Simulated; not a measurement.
CsCaF3 (Pm-3m) from a database of computed structures, relaxed with r2SCAN. Space group Pm-3m (No. 221), cubic; a = 4.516 Å in the conventional setting, 18.42 Å³ an atom. Cs is surrounded by 12 F at 3.19 Å; Ca is surrounded by 6 F at 2.26 Å; F is surrounded by 2 Ca at 2.26 Å and 4 Cs at 3.19 Å.

```cif
data_structure
_symmetry_space_group_name_H-M 'Pm-3m'
_symmetry_Int_Tables_number 221
_cell_length_a 4.5161
_cell_length_b 4.5161
_cell_length_c 4.5161
_cell_angle_alpha 90.000
_cell_angle_beta 90.000
_cell_angle_gamma 90.000
_cell_volume 92.11
loop_
_atom_site_label
_atom_site_type_symbol
_atom_site_symmetry_multiplicity
_atom_site_Wyckoff_symbol
_atom_site_fract_x
_atom_site_fract_y
_atom_site_fract_z
_atom_site_occupancy
Cs1 Cs 1 a 0.00000 0.00000 0.00000 1
Ca1 Ca 1 b 0.50000 0.50000 0.50000 1
F1 F 3 c 0.00000 0.50000 0.50000 1
```

4 runs of the program on this cell differ in the functional (and in the settings that go with it). Levels are in eV from each run's valence top; v1 is the last filled band, c1 the first empty one.

Run A, mean stress +1.1 GPa (compression positive):
```tsv
point	v5	v3	v1	c1	c2	c3
Γ	-0.41	0.00	0.00	9.24	10.20	10.20
X	-0.55	-0.36	-0.26	10.85	11.18	11.53
M	-0.71	-0.15	-0.02	10.95	11.54	11.54
```

Run B, mean stress +2.2 GPa (compression positive):
```tsv
point	v5	v3	v1	c1	c2	c3
Γ	-0.38	-0.03	-0.03	7.20	8.19	8.19
X	-0.53	-0.39	-0.24	8.80	9.01	9.17
M	-0.69	-0.18	-0.01	8.82	9.14	9.14
```

Run C, mean stress -4.0 GPa (compression positive):
```tsv
point	v5	v3	v1	c1	c2	c3
Γ	-0.40	-0.02	-0.02	6.85	8.02	8.02
X	-0.55	-0.39	-0.25	8.54	8.84	9.02
M	-0.73	-0.17	-0.01	8.65	9.00	9.00
```

Run D, mean stress 0.0 GPa (compression positive):
```tsv
point	v5	v3	v1	c1	c2	c3
Γ	-0.38	-0.02	-0.02	8.05	8.85	8.85
X	-0.52	-0.38	-0.24	9.58	9.80	9.81
M	-0.68	-0.17	-0.01	9.60	9.91	9.91
```

**Question.** Match the runs to LDA, PBE, r2SCAN, HSE06.

**Answer.** A is HSE06, B is PBE, C is LDA, D is r2SCAN. In order of the gap: LDA 6.85, PBE 7.20, r2SCAN 8.05, HSE06 9.24 eV. The stress vanishes for r2SCAN, which relaxed the cell.

(Simulation; spin polarisation is off.)

The runs are scalar-relativistic, without spin-orbit coupling.

The stress of a hybrid is loosely converged in these runs.

The meshes of the hybrids are coarse, so their gaps aren't converged to the digits shown.

Wall-clock times with 5 atoms in the input: LDA single point, 1.7 s on 2 threads; PBE band structure, 2.9 s on 2 threads; r2SCAN single point, 4.2 s on 2 threads; PBE relaxation, 6.7 s on 2 threads; r2SCAN relaxation, 12 s on 2 threads; HSE06 single point, 77 s on one NVIDIA H100 GPU, with 2 threads. They ran on 2 threads of AMD EPYC 7R13 (Zen 3), plus one NVIDIA H100 GPU for one of the runs. Each time covers all that its run computed. The hosts were shared with other jobs. The program was a development build.
